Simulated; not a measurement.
**Li2S (Fm-3m), stationary points along a deformation path**

Level of theory: DFT r2SCAN, scalar-relativistic, plane waves, PAW. Cutoff 500 eV, Γ-centred 8×8×8 k-points, Gaussian smearing of 0.05 eV. No spin polarisation. Energies are free energies at this smearing, counted from the undisturbed cell; pressure is positive in compression.

Reference structure (as given, not relaxed at this level; it stands at -0.4 GPa):

```
Li S
1.0
     0.00000    2.85400    2.85400
     2.85400    0.00000    2.85400
     2.85400    2.85400    0.00000
Li S
2 1
Direct
  0.25000 0.25000 0.25000
  0.75000 0.75000 0.75000
  0.00000 0.00000 0.00000
```

At fixed volume and fractional coordinates, lengths along (0.577, 0.577, 0.577) are scaled against those across it; ρ is that ratio over its starting value. V = 15.498 Å³/atom. Δσ is the stress along the axis less the mean stress across it (compression positive).

| ρ | ΔE (meV/atom) | Δσ (GPa) | space group |
| --- | --- | --- | --- |
| 0.500 | 2587.8 | 166.91 | R-3m |
| 0.600 | 1112.3 | 89.58 | R-3m |
| 0.710 | 405.1 | 44.30 | R-3m |
| 0.850 | 74.2 | 15.39 | R-3m |
| 0.930 | 13.5 | 5.98 | R-3m |
| 1.000 | 0.0 | 0.00 | Fm-3m |
| 1.080 | 13.3 | -5.21 | R-3m |
| 1.200 | 69.6 | -11.17 | R-3m |
| 1.410 | 228.1 | -19.25 | R-3m |
| 1.700 | 514.3 | -25.56 | R-3m |
| 2.000 | 760.2 | -21.63 | R-3m |

Q: How does the stress give the slope of the energy, and where is the energy stationary?

A: Along the path d ln(length) is 2/3 d ln ρ on the axis and −1/3 d ln ρ across it, so dE/d ln ρ = −(2/3) V Δσ: the energy falls with ρ where Δσ is positive. Δσ vanishes or changes sign at ρ = 1.000 (Fm-3m), a minimum at 0.0 meV/atom. Pairs of stationary points between two samples would go unseen, and could change a minimum read from distant neighbours into a maximum. At ρ = 1.000 the cell is cubic, where symmetry alone makes the stress isotropic and the slope zero.

Q: Which shear constant sets the curvature at ρ = 1?

A: For a cubic crystal E/V = (2/3) C (ln ρ)² with C = C44, so Δσ = −2C ln ρ. The parabola of Δσ against ln ρ through ρ = 0.930, 1 and 1.080 gives C ≈ 38 GPa with the ions clamped, rough because the steps are large.

Forces appear on the atoms along this scan, and letting them relax would lower the energy and soften the response. The gap closes along the scan, which can put kinks into the curve.

Cost: 11 runs of about 1.1 core-minutes in all, on Arm Neoverse V1 (shared hosts).